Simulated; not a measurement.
Runs of the program on TaRu. The structure is orthorhombic, space group Cmmm (No. 65). Conventional cell: a = 3.308 Å, b = 4.683 Å, c = 4.162 Å, α = 90.00°, β = 90.00°, γ = 90.00°. Ta (site symmetry mmm) is surrounded by 4 Ru at 2.66 Å and 4 Ta at 2.87 Å. Ru (site symmetry mmm) has 4 Ta at 2.66 Å and 4 Ru at 2.87 Å as nearest neighbours. The cell comes from a database or a generator and needn't be the stable form of this composition.

| level | k mesh | cutoff (eV) | mesh quality | V0 of scaled cells (Å³/atom) | B0 (GPa) |
| --- | --- | --- | --- | --- | --- |
| LDA | 10 × 10 × 7 | 420 | not flagged | 15.23 | 278 |
| r2SCAN | 10 × 10 × 7 | 500 | not flagged | 15.79 | 258 |
| HSE06 | 6 × 6 × 4 | 420 | coarse | (a) | 270 |
| PBEsol | 10 × 10 × 7 | 420 | not flagged | (c) | (b) |

Alike in all rows: task equation of state; potentials or basis built-in PAW; no spin polarisation; cell as given; smearing fermi-dirac 0.05 eV.

Q: Estimate the missing entries.

A: (a) 15.67; (b) 263; (c) 15.55.

Caveats: some runs use coarse meshes; the cell was scaled at fixed shape and fractional positions, which overstates the stiffness of a crystal with free parameters, most of all of layers and chains; the PAW data sets come from PBE, with cores solved anew for the run's functional, which leaves a small shift of forces and pressure.

Not every run made on this cell is shown here.

Wall-clock times with 2 atoms in the input: LDA equation of state, 72 s; PBEsol equation of state, 87 s; r2SCAN equation of state, 2.3 min; HSE06 equation of state, 3 min. They ran on 2 threads of AMD EPYC 7R13 (Zen 3) or Intel Xeon at 2.5 GHz (Skylake/Cascade Lake). This isn't a like-for-like benchmark. The hosts were shared, so the times are rough. The program was a development build.
